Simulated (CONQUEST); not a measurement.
Crystal: ZnO (zincite).

```xyz
8
Lattice="3.2493 0.0000 0.0000 0.0000 5.2057 0.0000 0.0000 0.0000 5.6280" Properties=species:S:1:pos:R:3 pbc="T T T"
Zn    0.0212    5.1659    1.8841
Zn    1.6459    5.1659    4.6981
Zn    1.5984    2.6766    0.8986
Zn    3.2231    2.6766    3.7126
O     0.0348    4.6220    3.7474
O     1.6594    4.6220    0.9334
O     1.6078    2.0035    4.7292
O     3.2325    2.0035    1.9152
```

The cell isn't the ideal one: atoms moved at random, drawn with an rms of 0.05 Å.

Base run:

- Program: CONQUEST 1.3
- Functional: PBE
- Potentials or basis: PseudoDojo NC PBE, SZP, grid cutoff 150 Ha
- k mesh: 8 × 5 × 5
- Occupations: fermi-dirac, width 0.05 eV
- Spin: no spin polarisation

Its results: band gap on the k mesh 0.88 eV; pressure 10.8 GPa; largest force 1.193 eV/Å.

Problem. The run is repeated on the same cell with these changes: potentials or basis from PseudoDojo NC PBE, SZP, grid cutoff 150 Ha to PseudoDojo NC PBE, SZ, grid cutoff 150 Ha. What comes out?

Solution. Band gap on the k mesh none (metal or under the smearing width); pressure 24.3 GPa; largest force 1.423 eV/Å.

Caveats: the atomic basis is small; the basis of atomic orbitals isn't converged, which shifts pressures, moduli and gaps; an odd mesh through Γ misses points on the zone boundary, where band edges often lie (some runs).

Timing: of two timed runs behind this (PBE single point), the shorter took 27 s of wall time and the longer 51 s, on one thread of Intel Xeon Platinum 8488C (Sapphire Rapids). Launch command: `Conquest`. The hosts were shared with other jobs.
